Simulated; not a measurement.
# SnSeS (P3m1): further runs

One crystal, SnSeS, is run at these levels: PBE; tasks: single point.

Everything below comes from runs of the program. Logs are shortened: lines on timing, memory, paths and dates and some standing lists are left out, and cuts for length are marked.

### Step 1. Starting point

It takes space group P3m1 (No. 156, trigonal). Conventional cell: a = 3.760 Å, b = 3.760 Å, c = 6.364 Å, α = 90.00°, β = 90.00°, γ = 120.00°. Sn (site symmetry 3m) has 3 S at 2.61 Å and 3 Se at 2.69 Å as nearest neighbours. Se (site symmetry 3m) has 3 Sn at 2.69 Å as nearest neighbours. S (site symmetry 3m) has 3 Sn at 2.61 Å as nearest neighbours.

The cell comes from a database or a generator and needn't be the stable form of this composition.

### Step 2. Single point, PBE, 24.42 Å³/atom (volume scaled by 0.94)

The input, input.yaml:

```yaml
crystal:
  lattice:
    - [3.6834423407, 0.0, 0.0]
    - [-1.8417211703, 3.1899546404, 0.0]
    - [0.0, 0.0, 6.2341104953]
  atoms:
    - { symbol: Sn, position: [0.3333333333, 0.6666666667, 0.00764606] }
    - { symbol: Se, position: [0.0, 0.0, 0.7577104] }
    - { symbol: S, position: [0.6666666667, 0.3333333333, 0.23464454] }
kpoints:
  mp_grid: { grid: [8, 8, 4] }
scf:
  occupations: { method: fermi_dirac, width: 0.05 }
hamiltonian:
  xc: pbe
  pseudopotentials: { kind: all_electron, lapw: { basis_error: 0.001 } }
output:
  forces: true
  stress: true
  eigenvalues: true
```

Potentials or basis: all-electron LAPW, scalar-relativistic.

On the command line:

```bash
> dft run input.yaml --threads 2 --pin off --max-ram 6144MiB --backend cpu --events-out ev --progress --plain --runs-dir out
```

Log:

```text
Warning: RAYON_NUM_THREADS=2 ignored (pool sized by the plan → 2); use --threads N
LAPW: plane waves up to 8.439 Å⁻¹, error target 1.0e-3 eV per atom; small_component_spin mean_spin; S in spheres of 1.186 Å, 14 of its electrons in bands, Dirac shells []; Se in spheres of 1.268 Å, 24 of its electrons in bands, Dirac shells []; Sn in spheres of 1.369 Å, 22 of its electrons in bands, Dirac shells [] (how accurate: hamiltonian.pseudopotentials.lapw.basis_error, Limitations)
Engine: dft, aarch64-unknown-linux-gnu
Pseudopotentials: kind: all_electron
Pseudopotential: Sn, LAPW, valence charge 22, lapw/all_electron/scalar/gaussian/Sn, Koelling and Harmon's equation, gaussian nucleus
Pseudopotential: Se, LAPW, valence charge 24, lapw/all_electron/scalar/gaussian/Se, Koelling and Harmon's equation, gaussian nucleus
Pseudopotential: S, LAPW, valence charge 14, lapw/all_electron/scalar/gaussian/S, Koelling and Harmon's equation, gaussian nucleus
Functional definition: PBE
  parameter kappa = 0.804
  parameter beta = 0.06672455060314922
  exchange = pbe_x(kappa = kappa, mu = beta*pi^2/3)
  correlation = pbe_c(beta = beta)
Crystal: 3 atoms, lattice volume = 73.251 Å³
Basis set: ecut = 271.31310961041277 eV, 713 PW (Γ), exchange–correlation at level 2
Bands: 36, of which v1, the nominal top of the filled ones, is band 30 counted from 1 (29 counted from 0)
Symmetry: 6 space group operations
Space group: P3m1 (ITA 156), of the structure as read, at distance tolerance 4.2e-5 Å
k-points: 35 of 256 (time reversal used)
Non-local potential: Sn, projectors of the file, none
Non-local potential: Se, projectors of the file, none
Non-local potential: S, projectors of the file, none
Initial density: superposition of atomic densities (chi_scale 0.1, normalization cell, long waves kept (reshape's long-wave potential 0.17 eV rms))
Initial wavefunctions: plane waves of lowest kinetic energy (no species holds an atomic orbital)
Functional: x = pbe(κ = 0.804, μ = 0.2195149727645171), c = pbe(β = 0.06672455060314922)
iter 1 solved again at ethr=1.96e-3 eV; its pass at ethr=1.00e-1 eV (dr2=1.18e0 eV) is discarded
SCF iter   1: F=—  HF=-245079.086160 eV  |F-HF|=—  |Δ(HF+E_count)|=         —  Δρ=3.24e-2  dr2=1.18e0  ethr=1.96e-3  ⟨swp⟩=2.0  Hψ=8329  notcnv=0
preconditioner: auto → Resta (q_TF=auto, 2.639 Å⁻¹)  ε∞=2.7  [insulator: Δε(μ)=1.388 eV  Ē_g=16.790 eV  σ=0.050 eV  W_gap=1.00  n_scr=22 (ndim 8)  ℏωp=22.1 eV  f_vac=0.161  D(μ)=0.00/eV (n_scr^D=0)  ε∞_Penn≈2.7]
SCF iter   2: F=—  HF=-245078.697240 eV  |F-HF|=—  |Δ(HF+E_count)|=   3.89e-1  Δρ=1.39e-2  dr2=1.79e-1  ethr=1.96e-3  ⟨swp⟩=2.6  Hψ=3912  notcnv=0
SCF iter   3: F=—  HF=-245078.674485 eV  |F-HF|=—  |Δ(HF+E_count)|=   2.28e-2  Δρ=6.60e-3  dr2=4.13e-2  ethr=2.98e-4  ⟨swp⟩=2.0  Hψ=3878  notcnv=0
iter 4 solved again at ethr=3.19e-6 eV; its pass at ethr=6.88e-5 eV (dr2=1.92e-3 eV) is discarded
SCF iter   4: F=—  HF=-245078.675939 eV  |F-HF|=—  |Δ(HF+E_count)|=         —  Δρ=1.36e-3  dr2=1.91e-3  ethr=3.19e-6  ⟨swp⟩=2.0  Hψ=6373  notcnv=0
the basis was enlarged: its passes take 256.3 KiB over the memory plan, 2 of 2 planned eigensolver slots
SCF iter   5: F=—  HF=-245078.676766 eV  |F-HF|=—  |Δ(HF+E_count)|=   8.27e-4  Δρ=3.10e-4  dr2=8.64e-5  ethr=3.19e-6  ⟨swp⟩=3.0  Hψ=3752  notcnv=0
SCF iter   6: F=—  HF=-245078.676878 eV  |F-HF|=—  |Δ(HF+E_count)|=   1.13e-4  Δρ=1.42e-4  dr2=2.32e-5  ethr=1.44e-7  ⟨swp⟩=3.0  Hψ=3846  notcnv=0
SCF iter   7: F=—  HF=-245078.676897 eV  |F-HF|=—  |Δ(HF+E_count)|=   1.87e-5  Δρ=6.64e-5  dr2=4.35e-6  ethr=3.86e-8  ⟨swp⟩=3.0  Hψ=3809  notcnv=0
SCF iter   8: F=—  HF=-245078.676907 eV  |F-HF|=—  |Δ(HF+E_count)|=   9.61e-6  Δρ=1.84e-5  dr2=4.06e-7  ethr=7.24e-9  ⟨swp⟩=3.0  Hψ=3904  notcnv=0
SCF iter   9: F=-245078.676908 eV  HF=-245078.676908 eV  |F-HF|=7.88e-8  |Δ(HF+E_count)|=   1.11e-6  Δρ=5.85e-6  dr2=4.36e-8  ethr=6.76e-10  ⟨swp⟩=3.0  Hψ=3933  notcnv=0
SCF 1 converged in 9 iterations: F = -245078.676908 eV  dr2 = 4.36e-8
SCF converged after 9 iterations
Free energy (F): -245078.676908 eV
Harris-Foulkes:  -245078.676908 eV  (|F-HF|=7.88e-8)
Internal energy: -245078.676906 eV  (E = F + TS)
E sigma→0 (E₀):  -245078.676907 eV
Entropy (-TS):   -0.000002 eV (-0.001 meV/atom)
Fermi energy:    9.367384 eV
--- Per-component energies (eV) ---
  E_band       = -3598.812562
  E_kinetic    = 255394.852848
  E_xc         = -7593.761545
  E_electrostatic = -492879.768209  (all electrons and nuclei)
  E_smearing   = -0.000002  (= −TS)
  E_closure    = 0.000000  (closes the sum)
  E_atoms      = -245066.364794  (free atoms, spherical and without spin; not in F)
  Σ components = -245078.676908   (vs F -245078.676908, Δ=0.00e0)
  Basis errors (estimates in eV, not in F): energy 3.4e-4 per atom: plane waves 3.0e-4 (1.7e-4 summed), levels above the bands 2.9e-73, relativity 8.4e-8, radial functions 3.8e-5, core shells 8.8e-8; eigenvalues (radial functions only) 9.7e-7; not estimated: angular momenta, meshes, grids; target (lapw.basis_error) 1.0e-3; muffin-tin radii S 1.186 Å, Se 1.268 Å, Sn 1.369 Å
--- Forces (eV/Å), atoms counted from 1 ---
  atom   1  Sn     0.00000000     0.00000000     0.09075029
  atom   2  Se    -0.00000000    -0.00000000    -0.93032164
  atom   3  S      0.00000000     0.00000000     0.83957877
  max |Σ_I F_I| component: 7.42e-6 eV/Å
--- Stress (GPa, compression-positive) ---
        7.031299      -0.000000       0.000000
       -0.000000       7.031299       0.000000
        0.000000       0.000000       6.843940
  P = ⅓ Tr σ = 6.9688 GPa (69.688 kbar)
--- Band table (eV; the first three rows and the last of 35) ---
  k-point 0: bands = ["-198.0891", "-195.9407", "-140.7323", "-140.7323", "-140.6767", "-137.5666", "-137.5666", "-137.5370", "-120.2956", "-76.0942", "-76.0942", "-76.0883", "-37.7920", "-37.7920", "-37.7701", "-37.7701", "-37.7608", "-12.4084", "-12.4084", "-12.3612", "-12.3377", "-12.3377", "-5.3491", "-3.4224", "2.9747", "7.7817", "7.7817", "8.4525", "8.7439", "8.7439", "10.4693", "12.1831", "13.8295", "13.8295", "16.8885", "17.9365"]
  k-point 1: bands = ["-198.0891", "-195.9407", "-140.7323", "-140.7323", "-140.6767", "-137.5666", "-137.5666", "-137.5370", "-120.2956", "-76.0942", "-76.0942", "-76.0883", "-37.7920", "-37.7920", "-37.7702", "-37.7702", "-37.7608", "-12.4084", "-12.4084", "-12.3612", "-12.3377", "-12.3377", "-5.3006", "-3.5340", "3.3202", "7.5846", "7.7737", "7.7737", "8.7692", "8.7692", "11.0719", "12.2260", "13.7421", "13.7421", "17.1176", "17.7322"]
  k-point 2: bands = ["-198.0891", "-195.9407", "-140.7323", "-140.7323", "-140.6767", "-137.5666", "-137.5666", "-137.5370", "-120.2956", "-76.0942", "-76.0942", "-76.0883", "-37.7920", "-37.7920", "-37.7702", "-37.7702", "-37.7608", "-12.4084", "-12.4084", "-12.3611", "-12.3377", "-12.3377", "-5.2468", "-3.6479", "3.7531", "6.8261", "7.7660", "7.7660", "8.7944", "8.7944", "11.4645", "12.2767", "13.6582", "13.6582", "17.3785", "17.5645"]
  k-point 34: bands = ["-198.0891", "-195.9407", "-140.7323", "-140.7323", "-140.6767", "-137.5666", "-137.5666", "-137.5370", "-120.2956", "-76.0947", "-76.0945", "-76.0882", "-37.7916", "-37.7913", "-37.7704", "-37.7703", "-37.7603", "-12.4533", "-12.4152", "-12.3488", "-12.3253", "-12.3115", "-3.0677", "-2.8143", "1.3852", "4.3149", "4.6979", "5.4339", "8.0520", "8.2975", "11.3746", "13.9760", "13.9913", "15.4895", "16.6333", "17.1987"]
```

Wall time 17 s (2 threads of Arm Neoverse V2, shared host); peak memory 0.41 GiB.

Results:

```yaml
Free_energy: -245078.6769 eV
Pressure: 7.0 GPa
Largest_force: 0.930 eV/Å
Band_gap_on_the_k_mesh: 1.11 eV, indirect (least direct gap 1.58 eV)
```

Caveat: spin-orbit coupling is left out, which moves the levels of the heavy elements; this functional lacks dispersion, which binds the layers, so the pressure and a relaxed spacing across them are unreliable.

### Step 3. Single point, PBE, 24.94 Å³/atom (volume scaled by 0.96)

input.yaml: that of step 2 with these lines changed.

```diff
@@ -2,5 +2,5 @@
   lattice:
-    - [3.6834423407, 0.0, 0.0]
-    - [-1.8417211703, 3.1899546404, 0.0]
-    - [0.0, 0.0, 6.2341104953]
+    - [3.7093829301, 0.0, 0.0]
+    - [-1.8546914651, 3.2124198498, 0.0]
+    - [0.0, 0.0, 6.2780141284]
   atoms:
```

Potentials or basis: all-electron LAPW, scalar-relativistic.

On the command line:

```bash
> dft run input.yaml --threads 2 --pin off --max-ram 6144MiB --backend cpu --events-out ev --progress --plain --runs-dir out
```

Run time: 17 s. Hardware: 2 threads of Arm Neoverse V2, shared host; peak memory 0.41 GiB.

The run converged. Its results:

```
Free energy            : -245078.7355 eV
Pressure               : 5.1 GPa
Largest force          : 0.687 eV/Å
Band gap on the k mesh : 1.07 eV, indirect (least direct gap 1.53 eV)
```

Caveat: spin-orbit coupling is left out, which moves the levels of the heavy elements; this functional lacks dispersion, which binds the layers, so the pressure and a relaxed spacing across them are unreliable.

### Step 4. Single point, PBE, 25.46 Å³/atom (volume scaled by 0.98)

input.yaml: that of step 3 with these lines changed.

```diff
@@ -2,5 +2,5 @@
   lattice:
-    - [3.7093829301, 0.0, 0.0]
-    - [-1.8546914651, 3.2124198498, 0.0]
-    - [0.0, 0.0, 6.2780141284]
+    - [3.7349656898, 0.0, 0.0]
+    - [-1.8674828449, 3.2345751696, 0.0]
+    - [0.0, 0.0, 6.3213121458]
   atoms:
```

On the command line:

```bash
> dft run input.yaml --threads 2 --pin off --max-ram 6144MiB --backend cpu --events-out ev --progress --plain --runs-dir out
```

Wall time 17 s (2 threads of Arm Neoverse V2, shared host); peak memory 0.41 GiB.

Results (log left out):

```yaml
Free_energy: -245078.7769 eV
Pressure: 3.5 GPa
Largest_force: 0.464 eV/Å
Band_gap_on_the_k_mesh: 1.03 eV, indirect (least direct gap 1.49 eV)
```

Caveat: spin-orbit coupling is left out, which moves the levels of the heavy elements; this functional lacks dispersion, which binds the layers, so the pressure and a relaxed spacing across them are unreliable.

### Step 5. Single point, PBE, 25.98 Å³/atom

input.yaml: that of step 4 with these lines changed.

```diff
@@ -2,5 +2,5 @@
   lattice:
-    - [3.7349656898, 0.0, 0.0]
-    - [-1.8674828449, 3.2345751696, 0.0]
-    - [0.0, 0.0, 6.3213121458]
+    - [3.76020271, 0.0, 0.0]
+    - [-1.880101355, 3.2564310702, 0.0]
+    - [0.0, 0.0, 6.36402501]
   atoms:
```

On the command line:

```bash
> dft run input.yaml --threads 2 --pin off --max-ram 6144MiB --backend cpu --events-out ev --progress --plain --runs-dir out
```

Run time: 17 s. Hardware: 2 threads of Arm Neoverse V2, shared host; peak memory 0.4 GiB.

Results (log left out):

```
Free energy            : -245078.8031 eV
Pressure               : 2.0 GPa
Largest force          : 0.259 eV/Å
Band gap on the k mesh : 1.00 eV, indirect (least direct gap 1.41 eV)
```

Caveat: spin-orbit coupling is left out, which moves the levels of the heavy elements; this functional lacks dispersion, which binds the layers, so the pressure and a relaxed spacing across them are unreliable.

### Step 6. Single point, PBE, 26.50 Å³/atom (volume scaled by 1.02)

input.yaml: that of step 5 with these lines changed.

```diff
@@ -2,5 +2,5 @@
   lattice:
-    - [3.76020271, 0.0, 0.0]
-    - [-1.880101355, 3.2564310702, 0.0]
-    - [0.0, 0.0, 6.36402501]
+    - [3.7851054404, 0.0, 0.0]
+    - [-1.8925527202, 3.2779974674, 0.0]
+    - [0.0, 0.0, 6.4061720993]
   atoms:
```

Potentials or basis: all-electron LAPW, scalar-relativistic.

On the command line:

```bash
> dft run input.yaml --threads 2 --pin off --max-ram 6144MiB --backend cpu --events-out ev --progress --plain --runs-dir out
```

Run time: 16 s. Hardware: 2 threads of Arm Neoverse V2, shared host; peak memory 0.4 GiB.

The run converged. Its results:

* Free energy: -245078.8157 eV
* Pressure: 0.6 GPa
* Largest force: 0.070 eV/Å
* Band gap on the k mesh: 0.96 eV, indirect (least direct gap 1.31 eV)

Caveat: spin-orbit coupling is left out, which moves the levels of the heavy elements; this functional lacks dispersion, which binds the layers, so the pressure and a relaxed spacing across them are unreliable.

### Step 7. Single point, PBE, 27.01 Å³/atom (volume scaled by 1.04)

input.yaml: that of step 6 with these lines changed.

```diff
@@ -2,5 +2,5 @@
   lattice:
-    - [3.7851054404, 0.0, 0.0]
-    - [-1.8925527202, 3.2779974674, 0.0]
-    - [0.0, 0.0, 6.4061720993]
+    - [3.8096847359, 0.0, 0.0]
+    - [-1.904842368, 3.2992837617, 0.0]
+    - [0.0, 0.0, 6.447771785]
   atoms:
```

On the command line:

```bash
> dft run input.yaml --threads 2 --pin off --max-ram 6144MiB --backend cpu --events-out ev --progress --plain --runs-dir out
```

Wall time 16 s (2 threads of Arm Neoverse V2, shared host); peak memory 0.4 GiB.

It converged, with:

| Quantity | Value |
| --- | --- |
| Free energy | -245078.8160 eV |
| Pressure | -0.5 GPa |
| Largest force | 0.103 eV/Å |
| Band gap on the k mesh | 0.92 eV, indirect (least direct gap 1.23 eV) |

Caveat: spin-orbit coupling is left out, which moves the levels of the heavy elements; this functional lacks dispersion, which binds the layers, so the pressure and a relaxed spacing across them are unreliable.

### Step 8. Single point, PBE, 27.53 Å³/atom (volume scaled by 1.06)

input.yaml: that of step 7 with these lines changed.

```diff
@@ -2,5 +2,5 @@
   lattice:
-    - [3.8096847359, 0.0, 0.0]
-    - [-1.904842368, 3.2992837617, 0.0]
-    - [0.0, 0.0, 6.447771785]
+    - [3.833950898, 0.0, 0.0]
+    - [-1.916975449, 3.3202988745, 0.0]
+    - [0.0, 0.0, 6.4888415024]
   atoms:
```

On the command line:

```bash
> dft run input.yaml --threads 2 --pin off --max-ram 6144MiB --backend cpu --events-out ev --progress --plain --runs-dir out
```

Run time: 16 s. Hardware: 2 threads of Arm Neoverse V2, shared host; peak memory 0.4 GiB.

It converged, with:

| Property | Result |
| --- | --- |
| Free energy | -245078.8054 eV |
| Pressure | -1.6 GPa |
| Largest force | 0.262 eV/Å |
| Band gap on the k mesh | 0.89 eV, indirect (least direct gap 1.15 eV) |

Caveat: spin-orbit coupling is left out, which moves the levels of the heavy elements; this functional lacks dispersion, which binds the layers, so the pressure and a relaxed spacing across them are unreliable.

### Step 9. The reference run

An earlier run on the cell as given: functional PBE; potentials or basis all-electron LAPW, scalar-relativistic; cutoff 257 eV (chosen from the basis error); basis error allowed 0.001 eV/atom; k mesh 8 × 8 × 4; occupations fermi-dirac, width 0.05 eV; no spin polarisation.

* Pressure: 2.0 GPa
* Largest force: 0.259 eV/Å
* Band gap on the k mesh: 1.00 eV, indirect (least direct gap 1.41 eV)
* Loewdin charges: Sn +0.67; Se -0.22; S -0.33 e
